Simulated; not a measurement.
# Si3N4: a ladder of calculations

Cell of run 1: an entry of the Crystallography Open Database (COD), taken as it stands.

```cif
data_Si3N4
_symmetry_space_group_name_H-M 'P31c'
_symmetry_Int_Tables_number 159
_cell_length_a 7.7650
_cell_length_b 7.7650
_cell_length_c 5.6275
_cell_angle_alpha 90.000
_cell_angle_beta 90.000
_cell_angle_gamma 120.000
loop_
_atom_site_label
_atom_site_type_symbol
_atom_site_symmetry_multiplicity
_atom_site_Wyckoff_symbol
_atom_site_fract_x
_atom_site_fract_y
_atom_site_fract_z
Si1 Si 6 c 0.5106 0.0815 0.1904
Si7 Si 6 c 0.1658 0.2520 0.9832
N13 N 2 a 0.0000 0.0000 0.9710
N15 N 2 b 0.3333 0.6667 0.6340
N17 N 6 c 0.3488 0.9617 0.9780
N23 N 6 c 0.3092 0.3546 0.2300
```

One atom of each set is listed.

Relaxed positions (PBE, cell held):

Si1 (0.5119, 0.0824, 0.1925)
Si7 (0.1676, 0.2536, 0.9858)
N13 (0.0000, 0.0000, 0.9867)
N15 (0.3333, 0.6667, 0.6341)
N17 (0.3442, 0.9543, 0.9655)
N23 (0.3187, 0.3160, 0.2326)

All runs are DFT with the program (plane waves and PAW, scalar-relativistic unless spin–orbit coupling is named, Γ-centred meshes, Fermi–Dirac smearing where given) in this cell.

Run 1: PBE, atoms as given; 420 eV, 4×4×5 k-points, smearing 0.02 eV.
Run 2: PBE, atoms relaxed; 420 eV, 4×4×5 k-points, smearing 0.02 eV.
Run 3: r2SCAN, at the relaxed atoms; 500 eV, 4×4×5 k-points, smearing 0.02 eV.
Run 4: PBE, gradients read without the response of the cores, at the relaxed atoms; 420 eV, 4×4×5 k-points, smearing 0.02 eV.

| run | Si1 V_zz (η) | Si7 V_zz (η) | N15 V_zz (η) | N17 V_zz (η) | N23 V_zz (η) |
| --- | --- | --- | --- | --- | --- |
| 1 | 3.34 (0.98) | -3.45 (0.91) | -4.49 (0.00) | -5.53 (0.21) | -3.32 (0.47) |
| 2 | 1.55 (0.98) | 0.88 (0.73) | -3.81 (0.00) | -4.57 (0.12) | -4.41 (0.11) |
| 3 | ? | ? | ? | ? | ? |
| 4 | -1.37 (0.97) | 0.81 (0.72) | -3.97 (0.00) | -4.76 (0.12) | -4.59 (0.11) |

V_zz in 10²¹ V/m²; 5 of the 6 sets of like atoms are followed.

(1) Estimate the row of run 3.

Results:

(1) Si1: 1.58 (0.98); Si7: 0.89 (0.76); N15: -3.75 (0.00); N17: -4.54 (0.12); N23: -4.44 (0.11). It lies nearest to run 2, from whose tensors on these sites it differs by 0.06 at most (largest principal value of the difference, on N15). Taken one at a time, the positions of the atoms (as given or relaxed) move the tensors on these sites by up to 3.14 (largest principal value of the change, on Si7), the response of the cores by 0.20 (Si1), the functional (r2SCAN with its higher cutoff) by 0.06 (N15). On some sites the largest principal value moves to another axis from run to run, and the sign of V_zz can flip with it.

The database positions were far from equilibrium, so the relaxed structure may not be the compound's real one. In run 1 the atoms aren't at the calculated equilibrium (largest force 4.4 eV/Å). Run 1: The database positions are far from the calculated equilibrium, so these values describe the entry as written and may be far from the real compound's.

Timing: 4 timed runs behind this (inputs of 28 atoms) took 26 to 79 s of wall time each, on one thread of Intel Xeon 6975P-C (Granite Rapids). Launch command: `dft run input.yaml --threads 1 --pin off --max-ram 3072MiB --backend cpu --events-out ev --progress --plain --runs-dir out`. The hosts were shared with other jobs. The program was a development build.
